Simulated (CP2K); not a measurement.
# TiAu (Pm-3m) in CP2K: a series of runs, part 2 of 2

CP2K 2026.2. The steps go on from the part before.

### 3 Single point, LDA, 17.23 Å³/atom

tiau_eos.inp

```
&GLOBAL
  PROJECT tiau_eos
  RUN_TYPE ENERGY_FORCE
  PRINT_LEVEL LOW
&END GLOBAL
&FORCE_EVAL
  METHOD QS
  STRESS_TENSOR ANALYTICAL
  &DFT
    BASIS_SET_FILE_NAME BASIS_MOLOPT_UZH
    POTENTIAL_FILE_NAME GTH_POTENTIALS
    &MGRID
      CUTOFF 500
      REL_CUTOFF 60
      NGRIDS 5
    &END MGRID
    &QS
      METHOD GPW
      EPS_DEFAULT 1.0E-9
    &END QS
    &KPOINTS
      SCHEME MONKHORST-PACK 8 8 8
      GAMMA_CENTERED T
      SYMMETRY T
      SYMMETRY_BACKEND SPGLIB
    &END KPOINTS
    &SCF
      SCF_GUESS ATOMIC
      EPS_SCF 1.0E-6
      MAX_SCF 100
      ADDED_MOS 16
      CHOLESKY OFF
      EPS_EIGVAL 1.0E-7
      &DIAGONALIZATION ON
        ALGORITHM STANDARD
      &END DIAGONALIZATION
      &MIXING ON
        METHOD BROYDEN_MIXING
        ALPHA 0.4
        BETA 1.5
        NBUFFER 8
      &END MIXING
      &SMEAR ON
        METHOD FERMI_DIRAC
        ELECTRONIC_TEMPERATURE [K] 580.226
      &END SMEAR
    &END SCF
    &XC
      &XC_FUNCTIONAL
        &LDA_X
        &END LDA_X
        &LDA_C_PW
        &END LDA_C_PW
      &END XC_FUNCTIONAL
    &END XC
    &PRINT
      &KPOINTS ON
      &END KPOINTS
      &MULLIKEN ON
      &END MULLIKEN
      &MO ON
        ENERGIES T
        OCCUPATION_NUMBERS T
        &EACH
          QS_SCF 0
        &END EACH
        ADD_LAST NUMERIC
      &END MO
    &END PRINT
  &END DFT
  &SUBSYS
    &CELL
      ABC 3.2540000000 3.2540000000 3.2540000000
      ALPHA_BETA_GAMMA 90.0000000000 90.0000000000 90.0000000000
      PERIODIC XYZ
    &END CELL
    &COORD
      Au  0.0000000000 0.0000000000 0.0000000000
      Ti  1.6270000000 1.6270000000 1.6270000000
    &END COORD
    &KIND Au
      BASIS_SET TZVP-MOLOPT-PBE-GTH-q11
      POTENTIAL GTH-PADE-q11
    &END KIND
    &KIND Ti
      BASIS_SET TZVP-MOLOPT-PBE-GTH-q12
      POTENTIAL GTH-PADE-q12
    &END KIND
    &PRINT
      &ATOMIC_COORDINATES ON
      &END ATOMIC_COORDINATES
      &CELL ON
      &END CELL
    &END PRINT
  &END SUBSYS
  &PRINT
    &FORCES ON
    &END FORCES
    &STRESS_TENSOR ON
    &END STRESS_TENSOR
  &END PRINT
&END FORCE_EVAL
```

Potentials or basis: GTH_POTENTIALS Au GTH-PADE-q11, Ti GTH-PADE-q12; TZVP-MOLOPT-PBE-GTH basis.

Command:

```bash
> OMP_NUM_THREADS=1 cp2k.psmp -i tiau_eos.inp -o tiau_eos.out
```

tiau_eos.out:

```text

 CP2K| version string:                                       CP2K version 2026.2
 CP2K| Input file name                                              tiau_eos.inp

 GLOBAL| Force Environment number                                              1
 GLOBAL| Basis set file name                                    BASIS_MOLOPT_UZH
 GLOBAL| Potential file name                                      GTH_POTENTIALS
 GLOBAL| MM Potential file name                                     MM_POTENTIAL
 GLOBAL| Coordinate file name                                      __STD_INPUT__
 GLOBAL| Method name                                                        CP2K
 GLOBAL| Project name                                                   tiau_eos
 GLOBAL| Run type                                                   ENERGY_FORCE
 GLOBAL| FFT library                                                       FFTW3
[... 8 lines left out ...]
 GLOBAL| CPU model name                                                  UNKNOWN

 CELL| Volume [angstrom^3]:                                            34.455031
 CELL| Vector a [angstrom]:       3.254     0.000     0.000   |a| =     3.254000
[... 649 lines left out ...]
 # Total charge                             23.000000                 -0.000000

 !-----------------------------------------------------------------------------!

 ENERGY| Total FORCE_EVAL ( QS ) energy [hartree]            -91.498712984320548

 FORCES| Atomic forces [hartree/bohr]
 FORCES|   Atom     x               y               z               |f|
 FORCES|      1 -6.02737406E-11 -6.03449541E-11 -6.01812928E-11   1.04384986E-10
 FORCES|      2 -1.44207770E-11 -1.43512071E-11 -1.44991726E-11   2.49828334E-11
 FORCES| Sum    -7.46945177E-11 -7.46961613E-11 -7.46804654E-11
 FORCES| Total atomic force                                       1.29367536E-10

 STRESS| Analytical stress tensor [bar]
 STRESS|                        x                   y                   z
 STRESS|      x       -7.45172231496E+04   1.51786332490E-04   1.34061663309E-04
 STRESS|      y        1.51786332490E-04  -7.45171688336E+04   1.69820803191E-04
 STRESS|      z        1.34061663309E-04   1.69820803191E-04  -7.45174358485E+04
 STRESS| 1/3 Trace                                            -7.45172759439E+04
 STRESS| Determinant                                          -4.13781349132E+14

 STRESS| Eigenvectors and eigenvalues of the analytical stress tensor [bar]
 STRESS|                        1                   2                   3
 STRESS| Eigenvalues  -7.45174358487E+04  -7.45172231499E+04  -7.45171688331E+04
 STRESS|      x          -0.000629834282      0.999995898221      0.002794074049
 STRESS|      y          -0.000635638795     -0.002794474384      0.999995893430
 STRESS|      z           0.999999599636      0.000628055674      0.000637396244
```

Results:

```
Free energy            : -2489.8066 eV
Pressure               : -7.5 GPa
Band gap on the k mesh : none (metal or under the smearing width)
Mulliken charges       : Au +0.05; Ti -0.05 e
```

Caveat: Mulliken charges move with the basis; with these potentials and basis sets, volumes of gold and of layered tellurides can stand 1.5 % and more from those of plane-wave programs; the basis of atomic orbitals isn't converged, which shifts pressures, moduli and gaps.

### 4 Single point, LDA, 16.88 Å³/atom (volume scaled by 0.98)

tiau_eos.inp: that of step 3 with these lines changed.

```diff
@@ -11,2 +11,3 @@
     POTENTIAL_FILE_NAME GTH_POTENTIALS
+    WFN_RESTART_FILE_NAME previous-RESTART.kp
     &MGRID
@@ -27,3 +28,3 @@
     &SCF
-      SCF_GUESS ATOMIC
+      SCF_GUESS RESTART
       EPS_SCF 1.0E-6
@@ -72,3 +73,3 @@
     &CELL
-      ABC 3.2540000000 3.2540000000 3.2540000000
+      ABC 3.2321604158 3.2321604158 3.2321604158
       ALPHA_BETA_GAMMA 90.0000000000 90.0000000000 90.0000000000
@@ -78,3 +79,3 @@
       Au  0.0000000000 0.0000000000 0.0000000000
-      Ti  1.6270000000 1.6270000000 1.6270000000
+      Ti  1.6160802079 1.6160802079 1.6160802079
     &END COORD
```

Command:

```bash
> OMP_NUM_THREADS=1 cp2k.psmp -i tiau_eos.inp -o tiau_eos.out
```

Results (log left out):

| Quantity | Value |
| --- | --- |
| Free energy | -2489.8327 eV |
| Pressure | -4.6 GPa |
| Band gap on the k mesh | none (metal or under the smearing width) |
| Mulliken charges | Au +0.02; Ti -0.02 e |

Caveat: Mulliken charges move with the basis; with these potentials and basis sets, volumes of gold and of layered tellurides can stand 1.5 % and more from those of plane-wave programs; the basis of atomic orbitals isn't converged, which shifts pressures, moduli and gaps.

### 5 Single point, LDA, 17.57 Å³/atom (volume scaled by 1.02)

tiau_eos.inp: that of step 4 with these lines changed.

```diff
@@ -73,3 +73,3 @@
     &CELL
-      ABC 3.2321604158 3.2321604158 3.2321604158
+      ABC 3.2755502969 3.2755502969 3.2755502969
       ALPHA_BETA_GAMMA 90.0000000000 90.0000000000 90.0000000000
@@ -79,3 +79,3 @@
       Au  0.0000000000 0.0000000000 0.0000000000
-      Ti  1.6160802079 1.6160802079 1.6160802079
+      Ti  1.6377751485 1.6377751485 1.6377751485
     &END COORD
```

Command:

```bash
> OMP_NUM_THREADS=1 cp2k.psmp -i tiau_eos.inp -o tiau_eos.out
```

Hardware: 1 thread of Arm Neoverse V2, shared host.

The run converged. Its results:

* Free energy: -2489.7691 eV
* Pressure: -9.9 GPa
* Band gap on the k mesh: none (metal or under the smearing width)
* Mulliken charges: Au +0.08; Ti -0.08 e

Caveat: Mulliken charges move with the basis; with these potentials and basis sets, volumes of gold and of layered tellurides can stand 1.5 % and more from those of plane-wave programs; the basis of atomic orbitals isn't converged, which shifts pressures, moduli and gaps.

### 6 Single point, LDA, 16.54 Å³/atom (volume scaled by 0.96)

tiau_eos.inp: that of step 5 with these lines changed.

```diff
@@ -73,3 +73,3 @@
     &CELL
-      ABC 3.2755502969 3.2755502969 3.2755502969
+      ABC 3.2100216359 3.2100216359 3.2100216359
       ALPHA_BETA_GAMMA 90.0000000000 90.0000000000 90.0000000000
@@ -79,3 +79,3 @@
       Au  0.0000000000 0.0000000000 0.0000000000
-      Ti  1.6377751485 1.6377751485 1.6377751485
+      Ti  1.6050108180 1.6050108180 1.6050108180
     &END COORD
```

Potentials or basis: GTH_POTENTIALS Au GTH-PADE-q11, Ti GTH-PADE-q12; TZVP-MOLOPT-PBE-GTH basis.

Command:

```bash
> OMP_NUM_THREADS=1 cp2k.psmp -i tiau_eos.inp -o tiau_eos.out
```

Results (log left out):

```
Free energy            : -2489.8459 eV
Pressure               : -1.4 GPa
Band gap on the k mesh : none (metal or under the smearing width)
```

Caveat: Mulliken charges move with the basis; with these potentials and basis sets, volumes of gold and of layered tellurides can stand 1.5 % and more from those of plane-wave programs; the basis of atomic orbitals isn't converged, which shifts pressures, moduli and gaps.

### 7 Single point, LDA, 17.92 Å³/atom (volume scaled by 1.04)

tiau_eos.inp: that of step 6 with these lines changed.

```diff
@@ -73,3 +73,3 @@
     &CELL
-      ABC 3.2100216359 3.2100216359 3.2100216359
+      ABC 3.2968207000 3.2968207000 3.2968207000
       ALPHA_BETA_GAMMA 90.0000000000 90.0000000000 90.0000000000
@@ -79,3 +79,3 @@
       Au  0.0000000000 0.0000000000 0.0000000000
-      Ti  1.6050108180 1.6050108180 1.6050108180
+      Ti  1.6484103500 1.6484103500 1.6484103500
     &END COORD
```

Command:

```bash
> OMP_NUM_THREADS=1 cp2k.psmp -i tiau_eos.inp -o tiau_eos.out
```

The run converged. Its results:

```yaml
Free_energy: -2489.7214 eV
Pressure: -12.2 GPa
Band_gap_on_the_k_mesh: none (metal or under the smearing width)
Mulliken_charges: Au +0.10; Ti -0.10 e
```

Caveat: Mulliken charges move with the basis; with these potentials and basis sets, volumes of gold and of layered tellurides can stand 1.5 % and more from those of plane-wave programs; the basis of atomic orbitals isn't converged, which shifts pressures, moduli and gaps.

### 8 Single point, LDA, 16.19 Å³/atom (volume scaled by 0.94)

tiau_eos.inp: that of step 7 with these lines changed.

```diff
@@ -73,3 +73,3 @@
     &CELL
-      ABC 3.2968207000 3.2968207000 3.2968207000
+      ABC 3.1875731978 3.1875731978 3.1875731978
       ALPHA_BETA_GAMMA 90.0000000000 90.0000000000 90.0000000000
@@ -79,3 +79,3 @@
       Au  0.0000000000 0.0000000000 0.0000000000
-      Ti  1.6484103500 1.6484103500 1.6484103500
+      Ti  1.5937865989 1.5937865989 1.5937865989
     &END COORD
```

Command:

```bash
> OMP_NUM_THREADS=1 cp2k.psmp -i tiau_eos.inp -o tiau_eos.out
```

Results (log left out):

| Item | Value |
| --- | --- |
| Free energy | -2489.8445 eV |
| Pressure | 2.1 GPa |
| Band gap on the k mesh | none (metal or under the smearing width) |
| Mulliken charges | Au -0.03; Ti +0.03 e |

Caveat: Mulliken charges move with the basis; with these potentials and basis sets, volumes of gold and of layered tellurides can stand 1.5 % and more from those of plane-wave programs; the basis of atomic orbitals isn't converged, which shifts pressures, moduli and gaps.

### 9 Single point, LDA, 18.26 Å³/atom (volume scaled by 1.06)

tiau_eos.inp: that of step 8 with these lines changed.

```diff
@@ -73,3 +73,3 @@
     &CELL
-      ABC 3.1875731978 3.1875731978 3.1875731978
+      ABC 3.3178201242 3.3178201242 3.3178201242
       ALPHA_BETA_GAMMA 90.0000000000 90.0000000000 90.0000000000
@@ -79,3 +79,3 @@
       Au  0.0000000000 0.0000000000 0.0000000000
-      Ti  1.5937865989 1.5937865989 1.5937865989
+      Ti  1.6589100621 1.6589100621 1.6589100621
     &END COORD
```

Potentials or basis: GTH_POTENTIALS Au GTH-PADE-q11, Ti GTH-PADE-q12; TZVP-MOLOPT-PBE-GTH basis.

Command:

```bash
> OMP_NUM_THREADS=1 cp2k.psmp -i tiau_eos.inp -o tiau_eos.out
```

It converged, with:

* Free energy: -2489.6649 eV
* Pressure: -14.1 GPa
* Band gap on the k mesh: none (metal or under the smearing width)
* Mulliken charges: Au +0.13; Ti -0.13 e

Caveat: Mulliken charges move with the basis; with these potentials and basis sets, volumes of gold and of layered tellurides can stand 1.5 % and more from those of plane-wave programs; the basis of atomic orbitals isn't converged, which shifts pressures, moduli and gaps.

### 10 Equation of state, LDA

No new run: the results of the series are fitted here.

Results:

```
Equilibrium volume                      : 16.39 Å³/atom
Bulk modulus                            : 169 GPa
Pressure derivative of the bulk modulus : 4.8
```

Energy against volume, from the lowest point:
| volume (Å³/atom) | energy (meV/atom) |
| --- | --- |
| 16.194 | 0.67 |
| 16.538 | 0.00 |
| 16.883 | 6.60 |
| 17.228 | 19.65 |
| 17.572 | 38.42 |
| 17.917 | 62.23 |
| 18.261 | 90.52 |

Caveat: with these potentials and basis sets, volumes of gold and of layered tellurides can stand 1.5 % and more from those of plane-wave programs; the basis of atomic orbitals isn't converged, which shifts pressures, moduli and gaps. The run has no spin-orbit coupling, so splittings on Au are missing.
